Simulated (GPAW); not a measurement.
The system is TiS.

```
CELL_PARAMETERS angstrom
3.26717 0.00000 0.00000
-1.63359 2.82945 0.00000
0.00000 0.00000 3.21706
ATOMIC_POSITIONS crystal
Ti 0.66667 0.33333 0.00000
S 0.00000 0.00000 0.50000
```

The cell comes from a database or a generator and needn't be the stable form of this composition.

- Program: GPAW 26.7.0
- Task: relaxation of cell and atoms
- Functional: PBEsol
- Potentials or basis: PAW data sets generated in the run's folder for this functional
- Cutoff: 600 eV
- Basis: pw
- k mesh: 9 × 9 × 8
- Occupations: fermi-dirac, width 0.05 eV
- Spin: no spin polarisation

At the start: pressure -5.4 GPa; volume 14.87 Å³/atom.

Q: How do energy, volume and symmetry change on relaxing?

A: Over 6 steps the energy falls by 7.3 meV/atom and the volume is 14.35 Å³/atom (-3.5 %); space group P-6m2 (No. 187, to 0.05 Å).

The path:
```
step  energy change (eV)  largest force (eV/Å)  pressure (GPa)  volume (Å³)
   1              0.0000                0.0000           -5.39        29.74
   2             -0.0081                0.0000           -3.88        29.42
   3             -0.0143                0.0000            0.16        28.66
   4             -0.0144                0.0000           -0.02        28.68
   5             -0.0146                0.0000           -0.14        28.70
   6             -0.0146                0.0000           -0.12        28.69
```

Final structure:
```yaml
crystal:
  lattice:
    - [3.22568, 0.00000, 0.00000]
    - [-1.61284, 2.79352, 0.00000]
    - [0.00000, 0.00000, 3.18393]
  atoms:
    - { symbol: Ti, position: [0.66667, 0.33333, 0.00000] }
    - { symbol: S, position: [0.00000, 0.00000, 0.50000] }
```

Caveat: the real-space grid changes only in steps as the cell moves.

The PBEsol cell relaxation behind this (2 atoms in its input) took 95 s of wall time on one thread of Arm Neoverse V1. The host was shared, so the time is rough.
